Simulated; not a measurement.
## InRh: equation of state with PBEsol

The system is InRh.

```
In Rh
1.0
     3.19600    0.00000    0.00000
     0.00000    3.19600    0.00000
     0.00000    0.00000    3.19600
In Rh
1 1
Direct
  0.50000 0.50000 0.50000
  0.00000 0.00000 0.00000
```

* Program: an electronic-structure code
* Task: equation of state
* Functional: PBEsol
* Potentials or basis: built-in PAW
* Cutoff: 420 eV
* Density cutoff: 1680 eV
* k mesh: 8 × 8 × 8
* Occupations: fermi-dirac, width 0.05 eV
* Spin: no spin polarisation

```yaml
Equilibrium_volume: 16.21 Å³/atom
Bulk_modulus: 174 GPa
Pressure_derivative_of_the_bulk_modulus: 5.1
```

Energy against volume, from the lowest point:
```
volume (Å³/atom)  energy (meV/atom)
          15.343              28.03
          15.670              10.25
          15.996               1.25
          16.323               0.00
          16.649               5.67
          16.976              17.40
          17.302              34.48
```

All runs of the series together: 3.8 s on 2 threads of Intel(R) Xeon(R) 6975P-C (Granite Rapids), on a shared host.
